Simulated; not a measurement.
# NaFeO2 (R-3m): notebook

The runs below take NaFeO2 through single point, with PBE.

All numbers are computed with an electronic-structure code; they aren't measurements. Logs are shortened: lines on timing, memory, paths and dates and some standing lists are left out, and cuts for length are marked.

**1. The structure**

Symmetry: R-3m, No. 166, trigonal system. The conventional cell has a = 3.018 Å, b = 3.018 Å, c = 16.011 Å, α = 90.00°, β = 90.00°, γ = 120.00°. Fe (site symmetry -3m) has 6 O at 2.06 Å as nearest neighbours. Na (site symmetry -3m) is surrounded by 6 O at 2.35 Å. O (site symmetry 3m) has 3 Fe at 2.06 Å and 3 Na at 2.35 Å as nearest neighbours.

The cell is a database's computed one.

**2. Single point, PBE, collinear spin, ferromagnetic start, 9.89 Å³/atom (volume scaled by 0.94)**

The moment here breaks from that of the other volumes: this run ended in another magnetic state.

input.yaml

```yaml
crystal:
  lattice:
    - [1.4781983715, 0.8534382277, 5.2281046622]
    - [-1.4781983715, 0.8534382277, 5.2281046622]
    - [0.0, -1.7068764554, 5.2281046622]
  atoms:
    - { symbol: Fe, position: [0.5, 0.5, 0.5], spin: 3.0 }
    - { symbol: Na, position: [0.0, 0.0, 0.0] }
    - { symbol: O, position: [0.23486116, 0.23486116, 0.23486116] }
    - { symbol: O, position: [0.76513884, 0.76513884, 0.76513884] }
kpoints:
  mp_grid: { grid: [10, 10, 10] }
scf:
  occupations: { method: fermi_dirac, width: 0.05 }
hamiltonian:
  xc: pbe
  pseudopotentials: { kind: all_electron, lapw: { basis_error: 0.001 } }
magnetization:
  spin_polarized: true
output:
  forces: true
  stress: true
  eigenvalues: true
```

Potentials or basis: all-electron LAPW, scalar-relativistic.

Command:

```console
> dft run input.yaml --threads 4 --pin off --max-ram 12288MiB --backend cpu --events-out ev --progress --plain --runs-dir out
```

What it wrote:

```text
Warning: RAYON_NUM_THREADS=4 ignored (pool sized by the plan → 4); use --threads N
LAPW: plane waves up to 10.299 Å⁻¹, error target 1.0e-3 eV per atom; small_component_spin mean_spin; O in spheres of 0.913 Å, 8 of its electrons in bands, Dirac shells []; Na in spheres of 1.101 Å, 9 of its electrons in bands, Dirac shells []; Fe in spheres of 1.101 Å, 16 of its electrons in bands, Dirac shells [] (how accurate: hamiltonian.pseudopotentials.lapw.basis_error, Limitations)
Engine: dft, aarch64-unknown-linux-gnu
Pseudopotentials: kind: all_electron
Pseudopotential: Fe, LAPW, valence charge 16, lapw/all_electron/scalar/gaussian/Fe, Koelling and Harmon's equation, gaussian nucleus
Pseudopotential: Na, LAPW, valence charge 9, lapw/all_electron/scalar/gaussian/Na, Koelling and Harmon's equation, gaussian nucleus
Pseudopotential: O, LAPW, valence charge 8, lapw/all_electron/scalar/gaussian/O, Koelling and Harmon's equation, gaussian nucleus
Functional definition: PBE
  parameter kappa = 0.804
  parameter beta = 0.06672455060314922
  exchange = pbe_x(kappa = kappa, mu = beta*pi^2/3)
  correlation = pbe_c(beta = beta)
Crystal: 4 atoms, lattice volume = 39.573 Å³
Basis set: ecut = 404.12443250813845 eV, 707 PW (Γ), FFT grids on a1−a3, a2−a3, a3, exchange–correlation at level 2
Bands: 27, of which v1, the nominal top of the filled ones, is band 21 counted from 1 (20 counted from 0)
Symmetry: 12 space group operations
Space group: R-3m (ITA 166), of the structure as read, at distance tolerance 3.4e-5 Å
Magnetic group: BNS 166.97 (UNI 1327), of the structure as read, at distance tolerance 3.4e-5 Å
k-points: 116 of 1000
Non-local potential: Fe, projectors of the file, none
Non-local potential: Na, projectors of the file, none
Non-local potential: O, projectors of the file, none
Initial density: superposition of atomic densities (chi_scale 0.1, normalization cell, long waves kept (reshape's long-wave potential 0.14 eV rms))
Starting moments: Σ|m| = 3 μB on 1 of 4 sites
Initial wavefunctions: plane waves of lowest kinetic energy (no species holds an atomic orbital)
Functional: x = pbe(κ = 0.804, μ = 0.2195149727645171), c = pbe(β = 0.06672455060314922)
iter 1 solved again at ethr=1.78e-2 eV; its pass at ethr=1.00e-1 eV (dr2=7.29e0 eV) is discarded
SCF iter   1: F=—  HF=-43154.244199 eV  |F-HF|=—  |Δ(HF+E_count)|=         —  Δρ=9.20e-2 (↑7.15e-2 ↓9.20e-2)  dr2=7.28e0  dr2_m=1.02e0  M=5.000 μB ∫|m|=5.000 μB  β_m=0.30  ethr=1.78e-2  ⟨swp⟩=2.0  Hψ=40540  notcnv=0
Mixer restart at iter 1: flushing history
preconditioner: auto → none  [insulator: Δε(μ)=0.519 eV  Ē_g=17.126 eV  σ=0.050 eV  W_gap=0.99  n_scr=16 (ndim 8)  ℏωp=30.7 eV  f_vac=0.000  D(μ)=0.01/eV (n_scr^D=0)  ε∞_Penn≈4.2]
SCF iter   2: F=—  HF=-43151.250837 eV  |F-HF|=—  |Δ(HF+E_count)|=    2.99e0  Δρ=3.62e-2 (↑1.38e-2 ↓3.62e-2)  dr2=8.96e-1  dr2_m=1.65e-1  M=2.796 μB ∫|m|=2.805 μB  β_m=0.26  ethr=1.78e-2  ⟨swp⟩=2.0  Hψ=18800  notcnv=0
preconditioner: auto → Kerker (q_TF=auto, 2.744 Å⁻¹)  [metal: Δε(μ)=0.007 eV  Ē_g=16.237 eV  σ=0.050 eV  W_gap=0.04  n_scr=16 (ndim 8)  ℏωp=30.7 eV  f_vac=0.003  D(μ)=4.47/eV (n_scr^D=60)]
spin=Collinear: Kerker preconditioning applied to the charge; magnetization (m = ρ↑ − ρ↓) channel mixes plain (no charge-response kernel on spin).
SCF iter   3: F=—  HF=-43151.341975 eV  |F-HF|=—  |Δ(HF+E_count)|=   9.11e-2  Δρ=2.64e-2 (↑2.64e-2 ↓2.51e-2)  dr2=5.22e-1  dr2_m=1.42e-1  M=4.207 μB ∫|m|=4.207 μB  β_m=0.38  ethr=2.19e-3  ⟨swp⟩=2.0  Hψ=19261  notcnv=0
SCF iter   4: F=—  HF=-43151.402133 eV  |F-HF|=—  |Δ(HF+E_count)|=   6.02e-2  Δρ=2.86e-2 (↑2.63e-2 ↓2.86e-2)  dr2=5.13e-1  dr2_m=1.73e-1  M=4.554 μB ∫|m|=4.554 μB  β_m=0.60  ethr=1.27e-3  ⟨swp⟩=2.0  Hψ=19256  notcnv=0
SCF iter   5: F=—  HF=-43151.226356 eV  |F-HF|=—  |Δ(HF+E_count)|=   1.76e-1  Δρ=4.71e-3 (↑4.71e-3 ↓2.80e-3)  dr2=6.44e-2  dr2_m=1.74e-3  M=4.142 μB ∫|m|=4.145 μB  β_m=0.72  ethr=1.25e-3  ⟨swp⟩=2.0  Hψ=18792  notcnv=0
SCF iter   6: F=—  HF=-43151.219553 eV  |F-HF|=—  |Δ(HF+E_count)|=         —  Δρ=2.57e-3 (↑2.57e-3 ↓1.70e-3)  dr2=3.14e-2  dr2_m=3.27e-4  M=4.189 μB ∫|m|=4.194 μB  β_m=0.72  ethr=1.57e-4  ⟨swp⟩=2.0  Hψ=18820  notcnv=0
Mixer restart at iter 6: flushing history
the basis was enlarged: its passes take 1.3 MiB over the memory plan, 4 of 4 planned eigensolver slots
[... 25 lines left out ...]
SCF iter   5: F=—  HF=-43151.373545 eV  |F-HF|=—  |Δ(HF+E_count)|=   5.47e-5  Δρ=2.27e-5 (↑2.08e-5 ↓2.27e-5)  dr2=6.71e-7  dr2_m=8.44e-8  M=1.000 μB ∫|m|=1.061 μB  ethr=1.31e-6  ⟨swp⟩=2.0  Hψ=17872  notcnv=0
SCF iter   6: F=—  HF=-43151.373544 eV  |F-HF|=—  |Δ(HF+E_count)|=   1.08e-6  Δρ=8.13e-6 (↑4.65e-6 ↓8.13e-6)  dr2=9.98e-8  dr2_m=1.90e-9  M=1.000 μB ∫|m|=1.062 μB  ethr=1.98e-8  ⟨swp⟩=2.0  Hψ=17872  notcnv=0
SCF iter   7: F=-43151.373544 eV  HF=-43151.373544 eV  |F-HF|=2.72e-8  |Δ(HF+E_count)|=   8.16e-8  Δρ=1.62e-6 (↑1.57e-6 ↓1.62e-6)  dr2=2.34e-9  dr2_m=3.04e-10  M=1.000 μB ∫|m|=1.062 μB  ethr=1.66e-9  ⟨swp⟩=2.0  Hψ=17871  notcnv=0
this SCF's setup event announced max_iter 8: a cap that the engine derives, which gives way to 183 iterations because this look along open shells stands lower than the state that it set out from. From here on the SCF can send more iterations than it announced.
iter 8 did not close the SCF: its close was put off for a basis of augmented plane waves that was refined there (scf_convergence_deferred on its scf_iter line)
SCF iter   8: F=-43151.373544 eV  HF=-43151.373544 eV  |F-HF|=2.62e-8  |Δ(HF+E_count)|=  3.64e-11  Δρ=1.62e-6 (↑1.55e-6 ↓1.62e-6)  dr2=2.29e-9  dr2_m=3.08e-10  M=1.000 μB ∫|m|=1.062 μB  ethr=1.05e-11 (applied; sched 5.70e-12)  ⟨swp⟩=3.3  Hψ=21444  notcnv=0
SCF iter   9: F=—  HF=-43151.373816 eV  |F-HF|=—  |Δ(HF+E_count)|=         —  Δρ=1.28e-6 (↑9.24e-7 ↓1.28e-6)  dr2=6.99e-10  dr2_m=1.68e-10  M=1.000 μB ∫|m|=1.062 μB  ethr=1.00e-10  ⟨swp⟩=2.4  Hψ=18031  notcnv=0
the basis was enlarged: its passes take 2.6 MiB over the memory plan, 4 of 4 planned eigensolver slots
SCF iter  10: F=-43151.373819 eV  HF=-43151.373819 eV  |F-HF|=3.69e-9  |Δ(HF+E_count)|=   2.50e-6  Δρ=6.32e-7 (↑6.17e-7 ↓6.32e-7)  dr2=6.03e-10  dr2_m=9.13e-11  M=1.000 μB ∫|m|=1.062 μB  ethr=2.19e-9  ⟨swp⟩=2.0  Hψ=17871  notcnv=0
SCF iter  11: F=-43151.373819 eV  HF=-43151.373819 eV  |F-HF|=1.33e-9  |Δ(HF+E_count)|=   1.67e-9  Δρ=1.15e-6 (↑5.90e-7 ↓1.15e-6)  dr2=6.88e-10  dr2_m=2.14e-10  M=1.000 μB ∫|m|=1.062 μB  ethr=1.04e-11 (applied; sched 1.47e-12)  ⟨swp⟩=3.0  Hψ=21349  notcnv=0
SCF 2 converged in 11 iterations: F = -43151.373819 eV  dr2 = 6.88e-10
iter 1 solved again at ethr=1.68e-12 eV; its pass at ethr=1.00e-1 eV (dr2=6.88e-10 eV) is discarded
SCF iter   1: F=—  HF=-43151.373819 eV  |F-HF|=—  |Δ(HF+E_count)|=         —  Δρ=1.15e-6 (↑5.91e-7 ↓1.15e-6)  dr2=6.94e-10  dr2_m=2.14e-10  M=1.000 μB ∫|m|=1.062 μB  β_m=0.30  ethr=1.01e-11 (applied; sched 1.68e-12)  ⟨swp⟩=8.5  Hψ=32788  notcnv=0
the basis was enlarged: its passes take 2.6 MiB over the memory plan, 4 of 4 planned eigensolver slots
preconditioner: auto → Kerker (q_TF=auto, 2.744 Å⁻¹)  [metal: Δε(μ)=0.002 eV  Ē_g=16.548 eV  σ=0.050 eV  W_gap=0.01  n_scr=16 (ndim 8)  ℏωp=30.7 eV  f_vac=0.063  D(μ)=1.99/eV (n_scr^D=22)]
spin=Collinear: Kerker preconditioning applied to the charge; magnetization (m = ρ↑ − ρ↓) channel mixes plain (no charge-response kernel on spin).
SCF iter   2: F=-43151.373819 eV  HF=-43151.373819 eV  |F-HF|=1.19e-9  |Δ(HF+E_count)|=  9.75e-10  Δρ=9.86e-7 (↑4.37e-7 ↓9.86e-7)  dr2=5.02e-10  dr2_m=1.43e-10  M=1.000 μB ∫|m|=1.062 μB  ethr=8.59e-12 (applied; sched 1.68e-12)  ⟨swp⟩=2.0  Hψ=17871  notcnv=0
SCF 3 converged in 2 iterations: F = -43151.373819 eV  dr2 = 5.02e-10
SCF converged after 2 iterations
Magnetization: 1.0000 μB (21.0000 up, 20.0000 down)
Absolute magnetization: 1.0617 μB (∫|ρ↑−ρ↓|)
Spin contamination: 0.0389 ħ² per cell (⟨S²⟩ above its minimum at these occupations)
Per-site moments (μB) at R_I (Å): [(0.9706426023971737, 1.1014400821366759), (0.0001858653683015632, 1.1014400821366759), (0.003592969462936413, 0.9128679171137309), (0.003592969462936413, 0.9128679171137309)]
Free energy (F): -43151.373819 eV
Harris-Foulkes:  -43151.373819 eV  (|F-HF|=1.19e-9)
Internal energy: -43151.356176 eV  (E = F + TS)
E sigma→0 (E₀):  -43151.364997 eV
Entropy (-TS):   -0.017643 eV (-4.411 meV/atom)
Fermi energy:    10.781750 eV
--- Per-component energies (eV) ---
  E_band       = -2463.523065
  E_kinetic    = 43619.454998
  E_xc         = -2378.593963
  E_electrostatic = -84392.217211  (all electrons and nuclei)
  E_smearing   = -0.017643  (= −TS)
  E_closure    = 0.000000  (closes the sum)
  E_atoms      = -43125.581989  (free atoms, spherical and without spin; not in F)
  Σ components = -43151.373819   (vs F -43151.373819, Δ=0.00e0)
  Basis errors (estimates in eV, not in F): energy 3.7e-4 per atom: plane waves 2.9e-4 (1.6e-4 summed), levels above the bands 2.6e-106, relativity 5.0e-8, radial functions 7.2e-5, core shells 1.6e-7; eigenvalues (radial functions only) 1.3e-5; not estimated: angular momenta, meshes, grids; target (lapw.basis_error) 1.0e-3; muffin-tin radii O 0.913 Å, Na 1.101 Å, Fe 1.101 Å
--- Forces (eV/Å), atoms counted from 1 ---
  atom   1  Fe     0.00000000     0.00000000    -0.00000000
  atom   2  Na     0.00000000    -0.00000000     0.00000000
  atom   3  O      0.00000000    -0.00000000    -1.22799824
  atom   4  O      0.00000000     0.00000000     1.22799824
  max |Σ_I F_I| component: 1.29e-31 eV/Å
--- Stress (GPa, compression-positive) ---
       -7.048813       0.000000       0.000000
        0.000000      -7.048813      -0.000000
        0.000000       0.000000      -5.030895
  P = ⅓ Tr σ = -6.3762 GPa (-63.762 kbar)
--- Band table (eV; the first three rows and the last of 232) ---
  k-point 0 ↑: bands = ["-495.8754", "-495.8754", "-77.3502", "-43.6055", "-43.2740", "-43.2740", "-40.6912", "-12.7137", "-12.5216", "-12.5216", "-9.1144", "-7.6355", "3.7530", "5.4959", "5.4959", "7.8660", "8.1514", "8.1514", "9.1654", "9.1654", "9.2648", "11.9934", "11.9934", "13.9994", "17.8628", "20.0571", "27.1056"]
  k-point 1 ↑: bands = ["-495.8754", "-495.8754", "-77.3496", "-43.6045", "-43.2803", "-43.2755", "-40.6885", "-12.7006", "-12.5551", "-12.5272", "-9.0073", "-7.6419", "3.9080", "5.3435", "5.5475", "7.4803", "7.8685", "7.9347", "9.1910", "9.3994", "9.4349", "11.7762", "11.9552", "14.4805", "18.3023", "20.1717", "26.0232"]
  k-point 2 ↑: bands = ["-495.8754", "-495.8754", "-77.3481", "-43.6020", "-43.2969", "-43.2795", "-40.6812", "-12.6675", "-12.6379", "-12.5420", "-8.7231", "-7.6549", "4.3153", "5.0539", "5.6739", "6.2942", "7.4196", "7.9116", "9.0981", "9.6726", "9.6928", "11.4065", "11.8991", "15.6192", "19.1660", "20.5338", "24.2476"]
  k-point 115 ↓: bands = ["-495.8717", "-495.8717", "-76.2487", "-42.4293", "-42.2477", "-42.2477", "-40.6910", "-12.7439", "-12.5215", "-12.5215", "-8.8066", "-7.9326", "4.8179", "5.7962", "5.7962", "6.6140", "8.0578", "8.0578", "9.7823", "9.7823", "10.9911", "12.5852", "12.5852", "16.0723", "16.6050", "19.7824", "25.8567"]
```

Wall time 2.9 min (4 threads of Arm Neoverse V2, shared host); peak memory 1.7 GiB.

What came out:

- Free energy: -43151.3738 eV
- Pressure: -6.4 GPa
- Largest force: 1.228 eV/Å
- Band gap on the k mesh: none (metal or under the smearing width)
- Net moment: 1.00 μB per cell
- Absolute moment: 1.06 μB per cell
- Site moments: Fe +0.97; Na +0.00; O +0.00 μB

Caveat: a cell with one magnetic atom can't hold antiferromagnetic order, which such compounds often take; semilocal functionals often make such compounds metallic where correlation or magnetic order opens a gap, which also shifts bond lengths; forces of over 1 eV/Å show positions far from the minimum, so gaps and moduli don't describe the material at rest.

**3. Single point, PBE, collinear spin, ferromagnetic start, 10.10 Å³/atom (volume scaled by 0.96)**

The moment here breaks from that of the other volumes: this run ended in another magnetic state.

input.yaml, as its differences from that of step 2:

```diff
@@ -2,5 +2,5 @@
   lattice:
-    - [1.4781983715, 0.8534382277, 5.2281046622]
-    - [-1.4781983715, 0.8534382277, 5.2281046622]
-    - [0.0, -1.7068764554, 5.2281046622]
+    - [1.4886085622, 0.8594485541, 5.2649235138]
+    - [-1.4886085622, 0.8594485541, 5.2649235138]
+    - [0.0, -1.7188971082, 5.2649235138]
   atoms:
```

Potentials or basis: all-electron LAPW, scalar-relativistic.

Command:

```console
> dft run input.yaml --threads 4 --pin off --max-ram 12288MiB --backend cpu --events-out ev --progress --plain --runs-dir out
```

Run time: 3.6 min. Hardware: 4 threads of Arm Neoverse V2, shared host; peak memory 1.7 GiB.

It converged, with:

- Free energy: -43151.3330 eV
- Pressure: -9.1 GPa
- Largest force: 1.325 eV/Å
- Band gap on the k mesh: none (metal or under the smearing width)
- Net moment: 1.00 μB per cell
- Absolute moment: 1.07 μB per cell
- Site moments: Fe +0.98; Na +0.00; O -0.00 μB

Caveat: a cell with one magnetic atom can't hold antiferromagnetic order, which such compounds often take; semilocal functionals often make such compounds metallic where correlation or magnetic order opens a gap, which also shifts bond lengths; forces of over 1 eV/Å show positions far from the minimum, so gaps and moduli don't describe the material at rest.

**4. Single point, PBE, collinear spin, ferromagnetic start, 10.31 Å³/atom (volume scaled by 0.98)**

input.yaml, as its differences from that of step 3:

```diff
@@ -2,5 +2,5 @@
   lattice:
-    - [1.4886085622, 0.8594485541, 5.2649235138]
-    - [-1.4886085622, 0.8594485541, 5.2649235138]
-    - [0.0, -1.7188971082, 5.2649235138]
+    - [1.4988751526, 0.8653759728, 5.3012344785]
+    - [-1.4988751526, 0.8653759728, 5.3012344785]
+    - [0.0, -1.7307519457, 5.3012344785]
   atoms:
```

Command:

```console
> dft run input.yaml --threads 4 --pin off --max-ram 12288MiB --backend cpu --events-out ev --progress --plain --runs-dir out
```

It took 35 s on 4 threads of Arm Neoverse V2, shared host; peak memory 1.2 GiB.

Results (log left out):

```
Free energy            : -43151.3349 eV
Pressure               : 8.3 GPa
Largest force          : 0.297 eV/Å
Band gap on the k mesh : none (metal or under the smearing width)
Net moment             : 4.79 μB per cell
Absolute moment        : 4.80 μB per cell
Site moments           : Fe +3.92; Na +0.01; O +0.34 μB
```

Caveat: a cell with one magnetic atom can't hold antiferromagnetic order, which such compounds often take; semilocal functionals often make such compounds metallic where correlation or magnetic order opens a gap, which also shifts bond lengths.

**5. Single point, PBE, collinear spin, ferromagnetic start, 10.52 Å³/atom**

input.yaml, as its differences from that of step 4:

```diff
@@ -2,5 +2,5 @@
   lattice:
-    - [1.4988751526, 0.8653759728, 5.3012344785]
-    - [-1.4988751526, 0.8653759728, 5.3012344785]
-    - [0.0, -1.7307519457, 5.3012344785]
+    - [1.5090029946, 0.8712232851, 5.337054717]
+    - [-1.5090029946, 0.8712232851, 5.337054717]
+    - [0.0, -1.7424465703, 5.337054717]
   atoms:
```

Command:

```console
> dft run input.yaml --threads 4 --pin off --max-ram 12288MiB --backend cpu --events-out ev --progress --plain --runs-dir out
```

Wall time 35 s (4 threads of Arm Neoverse V2, shared host); peak memory 1.1 GiB.

It converged, with:

```yaml
Free_energy: -43151.3706 eV
Pressure: 5.3 GPa
Largest_force: 0.166 eV/Å
Band_gap_on_the_k_mesh: none (metal or under the smearing width)
Net_moment: 4.86 μB per cell
Absolute_moment: 4.86 μB per cell
Site_moments: Fe +3.96; Na +0.01; O +0.36 μB
```

Caveat: a cell with one magnetic atom can't hold antiferromagnetic order, which such compounds often take; semilocal functionals often make such compounds metallic where correlation or magnetic order opens a gap, which also shifts bond lengths.

**6. Single point, PBE, collinear spin, ferromagnetic start, 10.74 Å³/atom (volume scaled by 1.02)**

input.yaml, as its differences from that of step 5:

```diff
@@ -2,5 +2,5 @@
   lattice:
-    - [1.5090029946, 0.8712232851, 5.337054717]
-    - [-1.5090029946, 0.8712232851, 5.337054717]
-    - [0.0, -1.7424465703, 5.337054717]
+    - [1.5189966832, 0.8769931439, 5.3724004803]
+    - [-1.5189966832, 0.8769931439, 5.3724004803]
+    - [0.0, -1.7539862879, 5.3724004803]
   atoms:
```

Potentials or basis: all-electron LAPW, scalar-relativistic.

Command:

```console
> dft run input.yaml --threads 4 --pin off --max-ram 12288MiB --backend cpu --events-out ev --progress --plain --runs-dir out
```

Run time: 35 s. Hardware: 4 threads of Arm Neoverse V2, shared host; peak memory 1.2 GiB.

It converged, with:

* Free energy: -43151.3908 eV
* Pressure: 2.5 GPa
* Largest force: 0.036 eV/Å
* Band gap on the k mesh: none (metal or under the smearing width)
* Net moment: 4.90 μB per cell
* Absolute moment: 4.91 μB per cell
* Site moments: Fe +3.99; Na +0.01; O +0.37 μB

Caveat: a cell with one magnetic atom can't hold antiferromagnetic order, which such compounds often take; semilocal functionals often make such compounds metallic where correlation or magnetic order opens a gap, which also shifts bond lengths.

**7. Single point, PBE, collinear spin, ferromagnetic start, 10.95 Å³/atom (volume scaled by 1.04)**

input.yaml, as its differences from that of step 6:

```diff
@@ -2,5 +2,5 @@
   lattice:
-    - [1.5189966832, 0.8769931439, 5.3724004803]
-    - [-1.5189966832, 0.8769931439, 5.3724004803]
-    - [0.0, -1.7539862879, 5.3724004803]
+    - [1.5288605744, 0.8826880641, 5.4072871752]
+    - [-1.5288605744, 0.8826880641, 5.4072871752]
+    - [0.0, -1.7653761284, 5.4072871752]
   atoms:
```

Command:

```console
> dft run input.yaml --threads 4 --pin off --max-ram 12288MiB --backend cpu --events-out ev --progress --plain --runs-dir out
```

It took 36 s on 4 threads of Arm Neoverse V2, shared host; peak memory 1.2 GiB.

Results (log left out):

```
Free energy            : -43151.3969 eV
Pressure               : -0.1 GPa
Largest force          : 0.088 eV/Å
Band gap on the k mesh : none (metal or under the smearing width)
Net moment             : 4.93 μB per cell
Absolute moment        : 4.94 μB per cell
Site moments           : Fe +4.01; Na +0.01; O +0.37 μB
```

Caveat: a cell with one magnetic atom can't hold antiferromagnetic order, which such compounds often take; semilocal functionals often make such compounds metallic where correlation or magnetic order opens a gap, which also shifts bond lengths.

**8. Single point, PBE, collinear spin, ferromagnetic start, 11.16 Å³/atom (volume scaled by 1.06)**

input.yaml, as its differences from that of step 7:

```diff
@@ -2,5 +2,5 @@
   lattice:
-    - [1.5288605744, 0.8826880641, 5.4072871752]
-    - [-1.5288605744, 0.8826880641, 5.4072871752]
-    - [0.0, -1.7653761284, 5.4072871752]
+    - [1.5385988024, 0.8883104327, 5.4417294234]
+    - [-1.5385988024, 0.8883104327, 5.4417294234]
+    - [0.0, -1.7766208655, 5.4417294234]
   atoms:
```

Command:

```console
> dft run input.yaml --threads 4 --pin off --max-ram 12288MiB --backend cpu --events-out ev --progress --plain --runs-dir out
```

Wall time 37 s (4 threads of Arm Neoverse V2, shared host); peak memory 1.1 GiB.

The run converged. Its results:

```yaml
Free_energy: -43151.3898 eV
Pressure: -2.5 GPa
Largest_force: 0.205 eV/Å
Band_gap_on_the_k_mesh: none (metal or under the smearing width)
Net_moment: 4.95 μB per cell
Absolute_moment: 4.96 μB per cell
Site_moments: Fe +4.02; Na +0.01; O +0.38 μB
```

Caveat: a cell with one magnetic atom can't hold antiferromagnetic order, which such compounds often take; semilocal functionals often make such compounds metallic where correlation or magnetic order opens a gap, which also shifts bond lengths.

**9. For comparison**

An earlier run on the cell as given: functional PBE; potentials or basis all-electron LAPW, scalar-relativistic; cutoff 387 eV (chosen from the basis error); basis error allowed 0.001 eV/atom; k mesh 10 × 10 × 10; occupations fermi-dirac, width 0.05 eV; collinear spin, ferromagnetic start; starting moments [3.0, 0.0, 0.0, 0.0] μB.

- Pressure: 5.3 GPa
- Largest force: 0.166 eV/Å
- Band gap on the k mesh: none (metal or under the smearing width)
- Net moment: 4.86 μB per cell
- Absolute moment: 4.86 μB per cell
- Site moments: Fe +3.96; Na +0.01; O +0.36 μB
- Loewdin charges: Fe +1.53; Na +0.72; O -1.03 e
